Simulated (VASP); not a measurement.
Wanted: the native input for a VASP 6.6.1 run.

```
Task                   : relaxation of cell and atoms
Functional             : PBEsol
Potentials or basis    : VASP PAW PBE potentials, release 64 (Sn_d, Se)
Cutoff                 : 600 eV
k mesh                 : 2 × 2 × 1
Occupations            : gaussian, width 0.02 eV
Spin                   : no spin polarisation
Further INCAR settings : ALGO = Normal; EDIFF = 1e-07; IBRION = 2; EDIFFG = -0.005; NSW = 90; ISIF = 3
```

The structure of SnSe lies in POSCAR:

```
SnSe
1.0
    4.2853274200      0.0000000000      0.0000000000
    0.0000000000      4.2853274200      0.0000000000
    0.0000000000      0.0000000000     10.9906921300
Sn Se
2 2
Direct
    0.5000000000      0.0000000000      0.3722291100
    0.0000000000      0.5000000000      0.6277708900
    0.5000000000      0.0000000000      0.6160394900
    0.0000000000      0.5000000000      0.3839605100
```

The input as run:

INCAR

```
PREC     = Accurate       # precision mode
ENCUT    = 600            # plane-wave cutoff, eV
EDIFF    = 1E-7           # SCF threshold, eV
ISMEAR   = 0              # smearing method
SIGMA    = 0.02           # smearing width, eV
LREAL    = F              # projectors in reciprocal space
LASPH    = T              # aspherical terms in the spheres
NELM     = 80             # most SCF steps
ALGO     = Normal         # electronic algorithm
ISIF     = 3              # what is computed and relaxed
LWAVE    = F              # write WAVECAR
LCHARG   = F              # write CHGCAR
GGA      = PS             # functional
IBRION   = 2              # ionic algorithm
NSW      = 90             # ionic steps
EDIFFG   = -0.005         # ionic threshold
```

KPOINTS

```
Automatic mesh
0
Gamma
  2 2 1
```

Potentials or basis: VASP PAW PBE potentials, release 64 (Sn_d, Se).

Command:

```console
$ cat potpaw_PBE.64/Sn_d/POTCAR potpaw_PBE.64/Se/POTCAR > POTCAR
$ mpirun -np 1 vasp_std > vasp.out
```

Results of the run:

```
Relaxed volume                         : 51.57 Å³/atom
Relaxed cell                           : a = 4.117 Å, b = 4.117 Å, c = 12.173 Å, α = 90.00°, β = 90.00°, γ = 90.00°
Space group after relaxing (to 0.05 Å) : P4/nmm (No. 129)
Energy gained by relaxing              : 107.4 meV/atom
Ionic steps                            : 59
Band gap on the k mesh                 : 2.41 eV, indirect (least direct gap 2.63 eV)
```

Caveat: the k mesh is coarse (spacing up to 0.73 Å⁻¹), so the values aren't converged; the PAW data sets were made with another functional, which shifts forces and pressure a little; spin-orbit coupling is left out, which moves the levels of the heavy elements.

It took 21 min on 1 thread of Intel(R) Xeon(R) Platinum 8259CL CPU @ 2.50GHz (Skylake/Cascade Lake), on a shared host, peak memory 0.34 GiB.
